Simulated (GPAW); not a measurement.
The system is ZrSe2.

```
Zr Se
1.0
     3.79800    0.00000    0.00000
    -1.89900    3.28916    0.00000
     0.00000    0.00000    6.19200
Zr Se
1 2
Direct
  0.00000 0.00000 0.00000
  0.66667 0.33333 0.75000
  0.33333 0.66667 0.25000
```

- Program: GPAW 26.7.0
- Task: relaxation of cell and atoms
- Functional: PBEsol
- Dispersion: D3(BJ)
- Potentials or basis: PAW data sets generated in the run's folder for this functional
- Cutoff: 600 eV
- Basis: pw
- k mesh: 8 × 8 × 5
- Occupations: fermi-dirac, width 0.05 eV
- Spin: no spin polarisation

At the start: pressure -3.7 GPa; volume 25.78 Å³/atom.

Question: Where does the relaxation end?

Answer: Over 11 steps the energy falls by 44.8 meV/atom and the volume is 22.53 Å³/atom (-12.6 %); space group P-3m1 (No. 164, to 0.05 Å).

The path:
```csv
step,energy change (eV),largest force (eV/Å),pressure (GPa),volume (Å³)
1,0.0000,0.0800,-3.69,77.35
2,-0.0149,0.1546,-3.12,76.70
3,-0.0626,0.5780,0.59,72.64
4,-0.0717,0.5478,0.72,72.10
5,-0.1106,0.0857,0.04,69.15
6,-0.1124,0.0330,-0.21,69.11
7,-0.1198,0.1168,-0.97,68.91
8,-0.1265,0.1926,-1.22,68.42
9,-0.1320,0.1584,-0.85,67.86
10,-0.1342,0.0478,-0.27,67.66
11,-0.1344,0.0012,-0.01,67.58
```

Final structure:
```
Zr Se
1.0
     3.65806    0.00000    0.00000
    -1.82903    3.16798    0.00000
     0.00000    0.00000    5.83186
Zr Se
1 2
Cartesian
  0.0000 0.0000 0.0000
  1.8290 1.0560 4.2255
  0.0000 2.1120 1.6064
```

Caveat: the real-space grid changes only in steps as the cell moves; the volume moved by -13 % from the deposited cell, more than functionals usually miss.

The PBEsol+D3(BJ) cell relaxation behind this (3 atoms in its input) took 7.8 min on one thread of Arm Neoverse V1. The host was shared, so the time is rough.
